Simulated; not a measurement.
Point defect: N on a Te site in CdTe

The calculation used DFT PBE, scalar-relativistic, plane waves, PAW. Run with 420 eV cutoff, 2×2×2 k-mesh, shifted by half a step, Gaussian smearing of 0.01 eV, collinear spin in charge 0 alone.

Host crystal, relaxed:

```xyz
2
Lattice="0.0000 3.3096 3.3096 3.3096 0.0000 3.3096 3.3096 3.3096 0.0000" Properties=species:S:1:pos:R:3 pbc="T T T"
Cd    0.0000    0.0000    0.0000
Te    4.9644    4.9644    4.9644
```

Supercell of 32 atoms, rows in host cell vectors: 1 1 -3; -3 1 1; 1 1 1. Atoms relax at the host's cell from a start displaced at random by 0.06 Å near the defect, so other minima may exist. The cell is small, so energies carry finite-size errors of tenths of an eV. The host's Kohn–Sham gap is 0.58 eV. Atoms are taken from and returned to the elements' standard states. Charged cells are corrected for image charges with the computed static dielectric tensor (mean 12.6) and aligned with the host's potential at far atoms (alignment terms reach 0.22 eV; the program doubts the alignment in some charges, where it is up to 0.22 eV). No band-filling term is added, and the Fermi level counts from the host's valence band top.

Spin-orbit coupling is left out, which matters for the bands and energies of heavy elements.

Defect: N on a Te site set at (0.750, 0.750, 0.750) of the host cell. In charges 0, -1 some atom moved by up to 0.7 Å, so the relaxed defect can differ in kind from the start. Before relaxation its nearest neighbours are 4 Cd at 2.87 Å.

| charge | E_f at the valence band top (eV) | over the neutral state (eV) | moment (μB) | largest move (Å) | atoms near the site |
| --- | --- | --- | --- | --- | --- |
| 0 | 4.08 | 0.00 | 1.00 | 0.67 | 3 Cd at 2.21 Å |
| -1 | 3.67 | -0.41 | 0.00 | 0.64 | 4 Cd at 2.23 Å |

Among the charges computed the stable one is -1 at the valence band top and stays so across the gap.

Cost: 3 runs of about 2.2 core-hours in all, on Intel Xeon Processor @ 2.70GHz (shared hosts).